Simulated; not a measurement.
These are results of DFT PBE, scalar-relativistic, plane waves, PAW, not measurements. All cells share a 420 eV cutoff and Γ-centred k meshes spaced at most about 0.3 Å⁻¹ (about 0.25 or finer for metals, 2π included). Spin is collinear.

All energies are static (0 K, no zero-point motion).

**Question.** Order these relaxed structures of AlFe by energy, lowest first, with the energy over the lowest of them.
A.
(parallel moments up to 2.1 μB)
```
CELL_PARAMETERS angstrom
0.00000 2.45625 2.45625
2.45625 0.00000 2.45625
2.45625 2.45625 0.00000
ATOMIC_POSITIONS crystal
Al 0.50000 0.50000 0.50000
Fe 0.00000 0.00000 0.00000
```

B.
(parallel moments up to 0.7 μB)
```
CELL_PARAMETERS angstrom
2.87454 0.00000 0.00000
0.00000 2.87454 0.00000
0.00000 0.00000 2.87454
ATOMIC_POSITIONS crystal
Al 0.00000 0.00000 0.00000
Fe 0.50000 0.50000 0.50000
```

C.
(parallel moments up to 2.1 μB)
```
CELL_PARAMETERS angstrom
2.70538 0.00000 0.00000
-1.35269 2.34293 0.00000
0.00000 0.00000 4.06093
ATOMIC_POSITIONS crystal
Al 0.66667 0.33333 0.00000
Fe 0.00000 0.00000 0.50000
```

D.
(parallel moments up to 2.1 μB)
```
CELL_PARAMETERS angstrom
1.29775 -4.06641 0.00000
1.29775 4.06641 0.00000
0.00000 0.00000 5.11944
ATOMIC_POSITIONS crystal
Al 0.50000 0.50000 0.75000
Al 0.50000 0.50000 0.25000
Fe 0.00000 0.50000 0.50000
Fe 0.50000 0.00000 0.00000
```

**Answer.** B (0 meV/atom), C (119 meV/atom), D (349 meV/atom), A (713 meV/atom). Forms: B caesium chloride type, Pm-3m; C P-6m2; D Cccm; A rock salt type, Fm-3m. Counting all near atoms (those within 1.25 times the shortest distance at each site; a plus sign parts nearer from farther groups): B has Al 8+6, Fe 8+6; C has Al 12, Fe 12; D has Al 8+4, Fe 6+8; A has Al 6, Fe 6. Origin: A, C and D, invented; B, reached from a cell as deposited in COD, among other starts.

The magnetic state reached may not be the lowest. Cells relaxed within their symmetry can be saddle points. Some candidate types were left out of the draw beforehand, so a known form may be missing.
